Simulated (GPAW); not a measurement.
Input of a GPAW 26.7.0 run:

Contents of run.py:

```python
from ase import Atoms
from ase.filters import FrechetCellFilter
from ase.io import write
from ase.optimize import BFGS
from ase.units import GPa
from gpaw import GPAW, PW

atoms = Atoms(['Pt', 'Se', 'Se'],
              cell=[[3.724, 0.0, 0.0],
                    [-1.862, 3.2250786037, 0.0],
                    [0.0, 0.0, 5.062]],
              scaled_positions=[[0.0, 0.0, 0.0],
                                [0.6666666667, 0.3333333333, 0.75],
                                [0.3333333333, 0.6666666667, 0.25]],
              pbc=True)

calc = GPAW(mode=PW(600),
            xc='MGGA_X_SCAN+MGGA_C_SCAN',
            kpts={'size': (6, 6, 4), 'gamma': True},
            occupations={'name': 'fermi-dirac', 'width': 0.05},
            nbands=26,
            convergence={'density': 1e-06, 'energy': 1e-06, 'eigenstates': 1e-10},
            maxiter=150,
            txt='gpaw.txt')
atoms.calc = calc
opt = BFGS(FrechetCellFilter(atoms, scalar_pressure=10 * GPa), trajectory='relax.traj', logfile='-')
done = opt.run(fmax=0.02, steps=100)
calc.write('gs.gpw')
write('result.traj', atoms)
print('Converged:', done)
print('Cell:', atoms.cell.cellpar().round(4))
print('Volume:', round(atoms.get_volume(), 4))
print(atoms.get_scaled_positions().round(5))
```

Potentials or basis: GPAW PAW data sets (gpaw-data 1.2.1), pw.

Run with:

```console
$ OMP_NUM_THREADS=1 python run.py
```

Q: Predict the band gap on the k mesh.

A: None (metal or under the smearing width).

Q: Estimate the space group after relaxing (to 0.05 Å).

A: P-3m1 (No. 164).

Q: What does it give for the relaxed volume?

A: 18.13 Å³/atom.

Q: Estimate the relaxed cell.

A: a = 3.681 Å, b = 3.681 Å, c = 4.636 Å, α = 90.00°, β = 90.00°, γ = 120.00°.

Forces on the atoms (eV/Å):
```
Pt   0.000  0.000  0.000
Se   0.000  0.000 -0.003
Se   0.000  0.000  0.003
```

Caveat: the real-space grid changes only in steps as the cell moves; the PAW data sets were made with another functional, which shifts forces and pressure a little. Spin-orbit coupling is left out, which matters for the levels of Pt.

Timing: the SCAN cell relaxation behind this (3 atoms in its input) took 13 min (wall time) on one thread of Intel Xeon Platinum 8488C (Sapphire Rapids). The host was shared with other jobs.
